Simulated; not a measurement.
**Two inputs for Hg₃S₂F₂**

Cell: a structure deposited in the COD, atoms as given.

Space group I2_13 (No. 199); a = 8.1400 Å.

| site | Wyckoff | site symmetry | x | y | z |
| --- | --- | --- | --- | --- | --- |
| Hg | 12b | 2.. | 0.3280 | 0.0000 | 0.2500 |
| S | 8a | .3. | 0.2880 | 0.2880 | 0.2880 |
| F | 8a | .3. | 0.0400 | 0.0400 | 0.0400 |

One atom of each set is listed; the run and its k-mesh use a cell of 14 atoms with edges of 7.05, 7.05, 7.05 Å.

Reference run. The numbers come from a DFT calculation (PBE, plane waves and PAW, scalar-relativistic, 420 eV cutoff, Γ-centred 4×4×4 k-points, Fermi–Dirac smearing 0.02 eV).

Problem. The input is changed as follows: `scf.mixing.algorithm`: not typed → anderson; `scf.mixing.beta`: not typed → 0.3; `scf.mixing.preconditioner`: not typed → resta; `kpoints.mp_grid.grid`: [4, 4, 4] → [3, 3, 3]. What happens to V_zz (10²¹ V/m²) and η?

Solution. 

```
site  V_zz reference  η reference  V_zz changed  η changed
  Hg           -47.7         0.35         -47.8       0.35
   S           -3.94         0.00         -3.93       0.00
   F           -1.39         0.00         -1.38       0.00
```

The largest change of V_zz is on Hg, from -47.7 to -47.8. In per cent, |V_zz| changes by 0 on Hg, 0 on S, -1 on F (all sites that start above 0.5). SCF iterations: 7 and 7. In the changed run the k-mesh is coarser than the standard one, yet the gradients stay close to the reference.

On the reference run: The largest force is 0.6 eV/Å, so the atoms aren't at the calculated equilibrium and relaxing them would move these values. Spin–orbit coupling is left out, which by the program's warning shifts gradients at and beside heavy atoms such as Hg by some per cent, and by up to a factor of two.

Of two timed runs behind this (inputs of 14 atoms), the shorter needed 16 s of wall time and the longer 27 s, on one thread of Arm Neoverse V1. Launch command: `dft run input.yaml --threads 1 --pin off --max-ram 2560MiB --backend cpu --events-out ev --progress --plain --runs-dir out`. The hosts were shared, so the times are rough. The program was a development build.
